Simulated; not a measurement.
Space group F-43m (No. 216). a = 6.132 Å, b = 6.132 Å, c = 6.132 Å, α = 90.00°, β = 90.00°, γ = 90.00°
| atom | site | symmetry | x | y | z |
| --- | --- | --- | --- | --- | --- |
| Ga | 4a | -43m | 0.0000 | 0.0000 | 0.0000 |
| Sb | 4d | -43m | 0.2500 | 0.2500 | 0.7500 |

Equation of state of this GaSb structure (not necessarily the ground state), with shape and atoms relaxed at each volume where symmetry leaves them free. Theory: DFT r2SCAN, scalar-relativistic, plane waves, PAW.

Settings: cutoff 500 eV, Γ-centred mesh 10×10×10 on the computed 2-atom cell, Gaussian smearing of 0.02 eV; no spin polarisation.

```csv
V (Å³/atom),E − E(largest V) (meV/atom),P (GPa),gap on mesh (eV)
27.096,3.99,3.82,0.83
27.961,-10.88,1.75,0.65
28.826,-15.46,0.00,0.41
29.690,-11.37,-1.47,0.19
30.555,0.00,-2.68,0.00
```

Fit a third-order Birch–Murnaghan equation to E(V).

V0 = 28.83 Å³/atom, B0 = 53 GPa, B0' = 4.8.

Spin-orbit coupling is left out, which matters for the bands of heavy elements.

Wall times with 2 atoms in the input, where recorded: r2SCAN single point (7 runs), 11 to 14 s each; r2SCAN cell relaxation, 60 s. They ran on one thread of Arm Neoverse V1. Each time covers all that its run computed. The hosts were shared, and the program was a development build.
